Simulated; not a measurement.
**SrSi: convergence with smearing width**

Input of the first run (smearing width 0.3 eV); the others differ in this setting and in those tied to it:

The input input.yaml:

```yaml
crystal:
  lattice:
    - [2.415, -5.665, 0.0]
    - [2.415, 5.665, 0.0]
    - [0.0, 0.0, 4.04]
  atoms:
    - { symbol: Sr, position: [0.36, 0.64, 0.25] }
    - { symbol: Sr, position: [0.64, 0.36, 0.75] }
    - { symbol: Si, position: [0.066, 0.934, 0.25] }
    - { symbol: Si, position: [0.934, 0.066, 0.75] }
hamiltonian:
  xc: hse06
  pseudopotentials: { kind: paw }
kpoints:
  mp_grid: { grid: [3, 3, 4] }
scf:
  occupations: { method: cold, width: 0.3 }
output:
  forces: true
  stress: true
  eigenvalues: true
```

Potentials or basis: built-in PAW.

Command:

```bash
$ dft run input.yaml --threads 2 --pin off --max-ram 5632MiB --backend cpu --events-out ev --progress --plain --runs-dir out
```

Hardware: 2 threads of Arm Neoverse V1 (shared host).

**Question.** The values tried are 0.3 eV, 0.2 eV, 0.15 eV, 0.1 eV, 0.05 eV, 0.025 eV, 0.01 eV, 0.005 eV, loosest first. From which on does the gap on the mesh stay within 0.01 eV of the tightest run that finished?

**Answer.** From 0.15 eV on.

```csv
smearing width,"energy less the tightest run, at zero smearing (meV/atom)",largest force (eV/Å),gap on the mesh (eV),SCF cycles,CPU time (s),peak memory (GiB)
0.3 eV,1.39,0.405,0.212,21,45,1.1
0.2 eV,0.85,0.418,0.221,25,49,1.1
0.15 eV,0.59,0.420,0.227,24,44,1.1
0.1 eV,0.31,0.416,0.233,20,45,1.1
0.05 eV,0.00,0.407,0.236,23,48,1.1
0.025 eV,0.00,0.407,0.236,34,59,1.1
0.01 eV,0.00,0.407,0.236,26,54,1.1
0.005 eV,0.00,0.407,0.236,26,54,1.1
```

Against the tightest run, the energy stays within 1 meV/atom from 0.2 eV on; the largest force stays within 0.005 eV/Å from 0.05 eV on. The tightest run that finished is the yardstick and may itself not be fully converged.

Caveat, for the tightest run too: the k mesh is coarse (spacing up to 0.47 Å⁻¹), so the values aren't converged, least of all with exact exchange; odd divisions of the mesh miss points on the zone boundary, where band edges often lie, so the gap on the mesh can be too wide; the PAW data sets come from PBE, with cores solved anew for the run's functional, which leaves a small shift of forces and pressure.
